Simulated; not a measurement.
# YIn$_{3}$: frozen-core PAW against all-electron methods

```
Y In
1.0
     4.50800    0.00000    0.00000
     0.00000    4.50800    0.00000
     0.00000    0.00000    4.60000
Y In
1 3
Direct
  0.00000 0.00000 0.00000
  0.00000 0.50000 0.50000
  0.50000 0.00000 0.50000
  0.50000 0.50000 0.00000
```

Atoms are numbered in the order listed.

Conventional cell: a = 4.508 Å, b = 4.508 Å, c = 4.600 Å, α = 90.00°, β = 90.00°, γ = 90.00°. Y (atom 1) is surrounded by 12 In at 3.19 to 3.22 Å. In (atom 2) has 8 In at 3.19 to 3.22 Å and 4 Y at 3.22 Å as nearest neighbours. In (atom 4) has 4 Y at 3.19 Å and 8 In at 3.22 Å as nearest neighbours.

The cell is COD entry 1539399, as deposited and not checked against the literature; nothing was relaxed. The listed cell was then made from it by scaling, straining or moving an atom.

No spin–orbit coupling, which matters for the heavy atoms here.

All numbers are computed: DFT, PBEsol, PAW with the program's default frozen-core files, scalar-relativistic; DFT, PBEsol, all-electron LAPW, scalar-relativistic.

For PAW: a Γ-centred 8×8×8 k mesh, Fermi–Dirac smearing of 0.08 eV, cutoff 420 eV, no spin polarisation; the PAW files were made with PBE, and the program remakes their frozen cores for this functional. LAPW targets a basis error of 1 meV/atom. The runs share mesh, smearing and spin set-up. Plane-wave (PAW) pressures include the program's estimate of the Pulay term.

Stress and pressure are positive in compression.

The change that made this cell: equal xx and yy strain of -2 %.

PAW results:

| quantity | PAW |
| --- | --- |
| pressure (GPa) | 1.27 |
| stress xx (GPa) | 1.71 |
| stress zz (GPa) | 0.39 |

Question: What does all-electron LAPW give for the same quantities?

Answer: 
```
       quantity  LAPW
 pressure (GPa)  1.28
stress xx (GPa)  1.72
stress zz (GPa)  0.40
```

Of two timed runs behind this (inputs of 4 atoms), the shorter needed 14 s of wall time and the longer 85 s, on one thread of Arm Neoverse V2. Launch command: `dft run input.yaml --threads 1 --pin off --max-ram 4096MiB --backend cpu --events-out ev --progress --plain --runs-dir out`. The hosts were shared, so the times are rough. The program was a development build.
